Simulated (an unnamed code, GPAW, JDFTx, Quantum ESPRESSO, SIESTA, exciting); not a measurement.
# Li2S: 6 runs at one level of theory

```
S Li
1.0
     0.00000    2.84450    2.84450
     2.84450    0.00000    2.84450
     2.84450    2.84450    0.00000
S Li
1 2
Direct
  0.00000 0.00000 0.00000
  0.75000 0.75000 0.75000
  0.25000 0.25000 0.25000
```

Alike in all runs: task band structure; functional LDA; k mesh 8 × 8 × 8; occupations fermi-dirac, width 0.05 eV; no spin polarisation; no spin-orbit coupling. LDA stands for any of its common fits. Pressure is positive in compression and, in plane waves, holds the error of the finite cutoff. Gaps are the smaller of the mesh's and the band path's.

| program and potentials | plane-wave cutoff (eV) | notes | band gap (eV) | pressure (GPa) |
| --- | --- | --- | --- | --- |
| SIESTA, files PseudoDojo sr-lda-0.4.1-standard, DZP (energy shift 0.003 Ry; two zetas on semicore shells) | - | atomic basis; 4 valence electrons an atom on average | 3.26 | -1.41 |
| GPAW, the program's PAW data sets (release 1.2.1) made for this functional | 800 | 2.67 valence electrons an atom on average | 3.16 | -1.94 |
| JDFTx, PseudoDojo-SR-LDA-0.4.1-standard with smoothed tails | 1007 | 4 valence electrons an atom on average | 3.17 | - |
| unnamed code, all-electron LAPW, scalar-relativistic | - | - | ? | ? |
| exciting, all-electron LAPW+lo, shipped species files, valence relativity zora | - | - | 3.17 | - |
| Quantum ESPRESSO, GBRV 1.5 LDA | 612 | 4 valence electrons an atom on average | 3.17 | -2.63 |

Estimate from the other rows what the run with the unnamed code, all-electron LAPW, scalar-relativistic gave.

Band gap 3.17 eV; pressure -2.62 GPa. The other rows, which needn't bracket it: band gap 3.16 to 3.26; pressure -2.63 to -1.41.

Wall times with 3 atoms in the input: LDA band structure in the unnamed code, 2.2 s on 2 threads. The hosts were shared, and the unnamed code was a development build. Quantum ESPRESSO was version 7.5.
